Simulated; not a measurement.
**Cs₂LiIrC₆N₆: field gradients at two levels of theory**

Cell: a COD entry, its atoms then relaxed with PBE in this cell.

Space group Fm-3m (No. 225); a = 10.7200 Å.

```
site  Wyckoff  site symmetry       x       y       z
  Cs       8c           -43m  0.2500  0.2500  0.2500
  Li       4b           m-3m  0.5000  0.5000  0.5000
  Ir       4a           m-3m  0.0000  0.0000  0.0000
   C      24e           4m.m  0.5000  0.5000  0.1875
   N      24e           4m.m  0.5000  0.5000  0.2966
```

One atom of each set is listed; the run and its k-mesh use a cell of 16 atoms with edges of 7.58, 7.58, 7.58 Å.

First run. Method: Kohn–Sham DFT, PBE, plane waves and PAW, scalar-relativistic, 420 eV cutoff, Γ-centred 6×6×6 k-points, Fermi–Dirac smearing 0.05 eV.

```csv
site,V_zz (10²¹ V/m²),η
C,-4.79,0.00
N,-7.61,0.00
```

Second run. The same atoms and settings, except that the gradients are read without the response of the frozen cores to their surroundings (frozen_core: stored), which the first run includes.

**Question.** Given the first result, estimate the second.

**Answer.** 

```
site   V_zz     η  change of V_zz
   C  -4.71  0.00           +0.08
   N  -7.61  0.00            0.00
```

The largest change of V_zz is on C, from -4.79 to -4.71. In per cent, |V_zz| changes by -2 on C, 0 on N (all sites that start above 0.5). Sites without a gradient aren't listed.

Without spin–orbit coupling the gradients at and beside Ir can be off by some per cent, at some sites by more. The database entry as given showed forces above 3 eV/Å or a pressure above 30 GPa, though relaxing it moves no atom far.

Cost: of two timed runs behind this (inputs of 16 atoms), the shorter needed 16 s of wall time and the longer 46 s, on one thread of Intel Xeon 6975P-C (Granite Rapids). Launch command: `dft run input.yaml --threads 1 --pin off --max-ram 2560MiB --backend cpu --events-out ev --progress --plain --runs-dir out`. The hosts were shared with other jobs. The program was a development build.
